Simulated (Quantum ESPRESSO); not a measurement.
InTe:

```
Te In
1.0
     0.00000    3.08000    3.08000
     3.08000    0.00000    3.08000
     3.08000    3.08000    0.00000
Te In
1 1
Direct
  0.50000 0.50000 0.50000
  0.00000 0.00000 0.00000
```

Base run:

| Item | Value |
| --- | --- |
| Program | Quantum ESPRESSO 7.5 |
| Functional | PBEsol |
| Potentials or basis | SG15 PBE 1.2 |
| Cutoff | 952 eV |
| Density cutoff | 3810 eV |
| k mesh | 8 × 8 × 8 |
| Occupations | fermi-dirac, width 0.05 eV |
| Spin | no spin polarisation |

Its results: band gap on the k mesh none (metal or under the smearing width); pressure 0.2 GPa.

Task: The run is repeated on the same cell with these changes: functional from PBEsol to RPBE. What comes out?

Result: Band gap on the k mesh none (metal or under the smearing width); pressure 4.9 GPa.

RPBE binds less tightly than PBEsol, so the same cell stands under more pressure.

Caveats: the potentials were made for another functional, which shifts forces and pressure; spin-orbit coupling is left out, which moves the levels of the heavy elements.

Wall-clock times with 2 atoms in the input: PBEsol band structure, 82 s; RPBE band structure, 83 s. They ran on one thread of AMD EPYC 7B13 (Zen 3). The times give a sense of scale, and aren't a controlled comparison. The hosts were shared with other jobs, which can slow a run.
